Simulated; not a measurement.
# N: nudged elastic band, vacancy jump

All numbers below come from an electronic-structure code, DFT PBEsol, scalar-relativistic, plane waves, PAW. Settings: plane waves to 420 eV, k-mesh 4×4×4 (Γ-centred), Gaussian smearing 0.05 eV. No spin polarisation.

5 inner image(s), climbing immediate, force tolerance 0.05 eV/Å, at most 60 iterations, fixed cell.

It took 28 min on 4 threads of Arm Neoverse V1, with other jobs on the host, peak memory 3.9 GiB.

Command:
```bash
dft run input.yaml --threads 4 --pin off --max-ram 9216MiB --backend cpu --events-out ev --progress --plain --runs-dir out
```

Input:
```yaml
crystal:
  lattice:
    - [2.1835476392, -3.7820154518, 7.4219067236]
    - [2.1835476392, -3.7820154518, -7.4219067236]
    - [4.3670952784, 7.5640309036, 0.0]
  atoms:
    - { symbol: "N", position: [0.9953868872, 0.6712797794, 0.1666666667] }
    - { symbol: "N", position: [0.4953868872, 0.1712797794, 0.6666666667] }
    - { symbol: "N", position: [0.9953868872, 0.6712797794, 0.6666666667] }
    - { symbol: "N", position: [0.4212797794, 0.2453868872, 0.1666666667] }
    - { symbol: "N", position: [0.9212797794, 0.7453868872, 0.1666666667] }
    - { symbol: "N", position: [0.4212797794, 0.2453868872, 0.6666666667] }
    - { symbol: "N", position: [0.9212797794, 0.7453868872, 0.6666666667] }
    - { symbol: "N", position: [0.0787202206, 0.2546131128, 0.3333333333] }
    - { symbol: "N", position: [0.5787202205, 0.7546131127, 0.3333333333] }
    - { symbol: "N", position: [0.0787202206, 0.2546131128, 0.8333333333] }
    - { symbol: "N", position: [0.5787202205, 0.7546131127, 0.8333333333] }
    - { symbol: "N", position: [0.0046131128, 0.3287202205, 0.3333333333] }
    - { symbol: "N", position: [0.5046131127, 0.8287202205, 0.3333333333] }
    - { symbol: "N", position: [0.0046131128, 0.3287202206, 0.8333333333] }
    - { symbol: "N", position: [0.5046131128, 0.8287202205, 0.8333333333] }
basis:
  ecutwfc: 420
kpoints:
  mp_grid: { grid: [4, 4, 4] }
hamiltonian:
  xc: pbesol
scf:
  occupations: { method: gaussian, width: 0.05 }
output:
  forces: true
neb:
  images: 5
  f_tol: 0.05
  max_iterations: 60
  order_check: false
  final_atoms:
    - { symbol: "N", position: [0.9953868872, 0.6712797794, 0.1666666667] }
    - { symbol: "N", position: [0.4953868872, 0.1712797794, 0.6666666667] }
    - { symbol: "N", position: [0.9953868872, 0.6712797794, 0.6666666667] }
    - { symbol: "N", position: [0.4212797794, 0.2453868872, 0.1666666667] }
    - { symbol: "N", position: [0.9212797794, 0.7453868872, 0.1666666667] }
    - { symbol: "N", position: [0.4212797794, 0.2453868872, 0.6666666667] }
    - { symbol: "N", position: [0.9212797794, 0.7453868872, 0.6666666667] }
    - { symbol: "N", position: [0.0787202205, 0.2546131128, 0.3333333333] }
    - { symbol: "N", position: [0.5787202205, 0.7546131127, 0.3333333333] }
    - { symbol: "N", position: [0.0787202206, 0.2546131128, 0.8333333333] }
    - { symbol: "N", position: [0.5787202205, 0.7546131127, 0.8333333333] }
    - { symbol: "N", position: [-0.5046131128, 0.1712797794, 0.1666666667] }
    - { symbol: "N", position: [0.5046131127, 0.8287202205, 0.3333333333] }
    - { symbol: "N", position: [0.0046131127, 0.3287202206, 0.8333333333] }
    - { symbol: "N", position: [0.5046131127, 0.8287202205, 0.8333333333] }
  climbing: immediate
```

Output (its end):
```
...
SCF iter  24: F=—  HF=-5668.067418 eV  |F-HF|=—  |Δ(HF+E_count)|=   4.95e-8  Δρ=8.54e-6  dr2=2.74e-7  ethr=6.38e-10  ⟨swp⟩=1.0  Hψ=1681  notcnv=0  defer=226
SCF iter  25: F=—  HF=-5668.067418 eV  |F-HF|=—  |Δ(HF+E_count)|=   4.98e-9  Δρ=7.79e-6  dr2=1.84e-7  ethr=3.66e-10  ⟨swp⟩=2.0  Hψ=1789  notcnv=0  defer=226
SCF iter  26: F=—  HF=-5668.067419 eV  |F-HF|=—  |Δ(HF+E_count)|=   1.96e-8  Δρ=1.72e-5  dr2=5.34e-7  ethr=2.46e-10  ⟨swp⟩=1.4  Hψ=1696  notcnv=0  defer=226  recentre
SCF iter  27: F=—  HF=-5668.067419 eV  |F-HF|=—  |Δ(HF+E_count)|=   6.53e-8  Δρ=1.15e-5  dr2=2.49e-7  ethr=2.46e-10  ⟨swp⟩=2.0  Hψ=1730  notcnv=0  defer=226
SCF iter  28: F=-5668.067419 eV  HF=-5668.067419 eV  |F-HF|=2.60e-8  |Δ(HF+E_count)|=   2.14e-8  Δρ=2.80e-6  dr2=3.45e-8  ethr=1.33e-10  ⟨swp⟩=3.0  Hψ=5457  notcnv=0
smearing: bands 36 to 38 share 3.000 electrons (bands counted from 0; each is filled to between 0.4516 and 0.5458 of a full level; at each k-point the levels lie within 7.2e-3 eV, against a smearing width of 0.0500 eV). The entropy term TS of this state is 0.0845 eV
SCF 22 converged in 28 iterations: F = -5668.067419 eV  dr2 = 3.45e-8
  greatest PAW one-centre occupation: 0.862 electrons in one spin orbital (limit 2), on the N atom at site 3 (counted from 0), in its partial waves of l = 0
NEB iter   4: max|band force component| = 1.592e1 eV/Å  barrier→ = 10.6374 eV  barrier← = 10.6374 eV  CI = image 3  Δτ_max = 0.1000 Å  (147 SCF iters)
```

The calculation hadn't finished when its time ran out.

Last band, not converged:

| image | s (Å) | ΔE (eV) |
| --- | --- | --- |
| 0 | 0.000 | 0.000 |
| 1 | 0.740 | 0.517 |
| 2 | 1.463 | 4.159 |
| 3 | 2.172 | 10.637 |
| 4 | 2.878 | 4.200 |
| 5 | 3.605 | 0.581 |
| 6 | 4.348 | 0.000 |

Highest image over the start 10.637 eV, over the end 10.637 eV. The order of the saddle wasn't checked, and a path that keeps a symmetry can read too high.

By iteration:

| iteration | largest band force component (eV/Å) | highest image (eV) |
| --- | --- | --- |
| 1 | 13.122 | 14.151 |
| 2 | 13.512 | 13.401 |
| 3 | 9.053 | 12.267 |
| 4 | 15.918 | 10.637 |

Images of the last band (Å, true forces in eV/Å):

```xyz
15
Lattice="2.184 -3.782 7.422 2.184 -3.782 -7.422 4.367 7.564 0.000" Properties=species:S:1:pos:R:3:forces:R:3 pbc="T T T" image=0 dE_eV=0.0000
N     4.367   -5.043    2.405    0.000    0.000   -0.004
N     4.367    2.521    2.405    0.000    0.000   -0.004
N     6.551   -1.261    2.405    0.000    0.000   -0.004
N     2.184   -1.261    1.305    0.000    0.000   -0.014
N     4.367   -5.043    1.305    0.000    0.000    0.005
N     4.367    2.521    1.305    0.000    0.000    0.004
N     6.551   -1.261    1.305    0.000    0.000    0.004
N     2.184    1.261   -1.305    0.004   -0.015    0.018
N     4.367   -2.521   -1.305   -0.011    0.011    0.018
N     4.367    5.043   -1.305    0.011    0.007    0.018
N     6.551    1.261   -1.305   -0.004   -0.002    0.006
N     2.184    1.261   -2.405   -0.009    0.008   -0.014
N     4.367   -2.521   -2.405    0.003   -0.012   -0.014
N     4.367    5.043   -2.405   -0.003   -0.002   -0.012
N     6.551    1.261   -2.405    0.009    0.005   -0.008
15
Lattice="2.184 -3.782 7.422 2.184 -3.782 -7.422 4.367 7.564 0.000" Properties=species:S:1:pos:R:3:forces:R:3 pbc="T T T" image=1 dE_eV=0.5166
N     4.352   -5.007    2.375    0.002   -0.001    0.004
N     4.370    2.533    2.376   -0.001   -0.001    0.004
N     6.499   -1.300    2.390   -0.001   -0.003   -0.004
N     2.406   -1.225    1.578    0.003   -0.001   -0.003
N     4.422   -5.122    1.284    0.001    0.002   -0.005
N     4.267    2.464    1.283   -0.001    0.003   -0.004
N     6.576   -1.268    1.293   -0.001   -0.002    0.003
N     2.120    1.286   -1.674    4.288   -3.038   13.789
N     4.251   -2.451   -1.305   -0.008    0.006    0.037
N     4.460    5.084   -1.300    0.007    0.003    0.002
N     6.510    1.258   -1.316   -0.002    0.000    0.010
N     1.823    1.496   -2.630   -4.292    3.034  -13.791
N     4.375   -2.573   -2.391    0.001   -0.005   -0.033
N     4.332    5.007   -2.390    0.001   -0.001    0.003
N     6.564    1.291   -2.414    0.003    0.005   -0.011
15
Lattice="2.184 -3.782 7.422 2.184 -3.782 -7.422 4.367 7.564 0.000" Properties=species:S:1:pos:R:3:forces:R:3 pbc="T T T" image=2 dE_eV=4.1586
N     4.337   -4.984    2.370    0.003   -0.002   -0.009
N     4.406    2.536    2.379    0.001    0.001    0.004
N     6.510   -1.285    2.395   -0.001   -0.004   -0.028
N     2.485   -1.226    1.704    0.024   -0.016    0.048
N     4.470   -5.135    1.289    0.002   -0.001    0.004
N     4.285    2.465    1.288   -0.008   -0.002   -0.007
N     6.606   -1.262    1.299   -0.001   -0.001    0.025
N     1.910    1.303   -1.796   -5.841    4.190  -13.769
N     4.274   -2.443   -1.305   -0.006    0.005    0.010
N     4.460    5.083   -1.304   -0.006   -0.006   -0.122
N     6.506    1.247   -1.316   -0.007    0.001    0.019
N     1.364    1.695   -3.084    5.828   -4.177   13.722
N     4.408   -2.595   -2.386   -0.003    0.000   -0.005
N     4.340    5.013   -2.396    0.014    0.006    0.126
N     6.602    1.270   -2.412    0.001    0.005   -0.018
15
Lattice="2.184 -3.782 7.422 2.184 -3.782 -7.422 4.367 7.564 0.000" Properties=species:S:1:pos:R:3:forces:R:3 pbc="T T T" image=3 dE_eV=10.6374
N     4.332   -4.977    2.379    0.002   -0.009   -0.016
N     4.400    2.544    2.388    0.003    0.005   -0.008
N     6.505   -1.278    2.403    0.007   -0.002   -0.005
N     2.521   -1.222    1.786    1.715   -1.531    4.370
N     4.464   -5.128    1.297    0.009   -0.004    0.010
N     4.280    2.473    1.296   -0.013   -0.008    0.006
N     6.600   -1.254    1.308    0.003   -0.002    0.003
N     1.846    1.222   -1.786   -1.715    1.531   -4.370
N     4.270   -2.436   -1.297   -0.009    0.004   -0.010
N     4.454    5.091   -1.296    0.013    0.008   -0.006
N     6.501    1.254   -1.308   -0.003    0.002   -0.003
N     1.092    1.891   -3.711    0.000    0.000    0.000
N     4.402   -2.587   -2.379   -0.002    0.009    0.016
N     4.334    5.020   -2.388   -0.003   -0.005    0.008
N     6.596    1.278   -2.403   -0.007    0.002    0.005
15
Lattice="2.184 -3.782 7.422 2.184 -3.782 -7.422 4.367 7.564 0.000" Properties=species:S:1:pos:R:3:forces:R:3 pbc="T T T" image=4 dE_eV=4.2003
N     4.326   -4.969    2.386    0.003   -0.001    0.003
N     4.395    2.551    2.396   -0.014   -0.006   -0.127
N     6.499   -1.270    2.412    0.000   -0.005    0.017
N     2.457   -1.302    1.796    5.834   -4.187   13.757
N     4.460   -5.121    1.305    0.005   -0.005   -0.007
N     4.274    2.481    1.304    0.006    0.006    0.123
N     6.595   -1.247    1.316    0.007   -0.001   -0.017
N     1.882    1.226   -1.704   -0.025    0.016   -0.049
N     4.264   -2.429   -1.289   -0.002    0.000   -0.005
N     4.449    5.099   -1.288    0.008    0.002    0.005
N     6.495    1.262   -1.299    0.001    0.001   -0.026
N     0.821    2.087   -4.336   -5.821    4.173  -13.710
N     4.397   -2.580   -2.370   -0.003    0.002    0.011
N     4.329    5.028   -2.379    0.000   -0.001   -0.002
N     6.591    1.285   -2.395    0.001    0.004    0.029
15
Lattice="2.184 -3.782 7.422 2.184 -3.782 -7.422 4.367 7.564 0.000" Properties=species:S:1:pos:R:3:forces:R:3 pbc="T T T" image=5 dE_eV=0.5807
N     4.359   -4.991    2.391   -0.001    0.005    0.034
N     4.403    2.557    2.390   -0.001    0.001   -0.004
N     6.538   -1.291    2.414   -0.003   -0.005    0.012
N     2.246   -1.287    1.678   -4.565    3.247  -14.776
N     4.485   -5.114    1.305    0.008   -0.006   -0.038
N     4.275    2.481    1.300   -0.007   -0.003   -0.001
N     6.592   -1.259    1.315    0.002    0.000   -0.010
N     1.959    1.226   -1.584   -0.003    0.001    0.003
N     4.313   -2.441   -1.284   -0.001   -0.002    0.005
N     4.469    5.101   -1.283    0.001   -0.003    0.004
N     6.526    1.268   -1.293    0.001    0.002   -0.003
N     0.356    2.286   -4.792    4.569   -3.243   14.778
N     4.383   -2.557   -2.375   -0.002    0.001   -0.004
N     4.364    5.031   -2.376    0.001    0.001   -0.004
N     6.603    1.300   -2.390    0.000    0.003    0.004
15
Lattice="2.184 -3.782 7.422 2.184 -3.782 -7.422 4.367 7.564 0.000" Properties=species:S:1:pos:R:3:forces:R:3 pbc="T T T" image=6 dE_eV=0.0000
N     4.367   -5.043    2.405   -0.003    0.012    0.014
N     4.367    2.521    2.405    0.003    0.002    0.012
N     6.551   -1.261    2.405   -0.009   -0.005    0.008
N     2.184   -1.261    1.305   -0.004    0.015   -0.018
N     4.367   -5.043    1.305    0.011   -0.011   -0.018
N     4.367    2.521    1.305   -0.011   -0.007   -0.018
N     6.551   -1.261    1.305    0.004    0.002   -0.006
N     2.184    1.261   -1.305    0.000    0.000    0.014
N     4.367   -2.521   -1.305    0.000    0.000   -0.005
N     4.367    5.043   -1.305    0.000    0.000   -0.004
N     6.551    1.261   -1.305    0.000    0.000   -0.004
N     0.000    2.521   -5.016    0.009   -0.008    0.014
N     4.367   -2.521   -2.405    0.000    0.000    0.004
N     4.367    5.043   -2.405    0.000    0.000    0.004
N     6.551    1.261   -2.405    0.000    0.000    0.004
```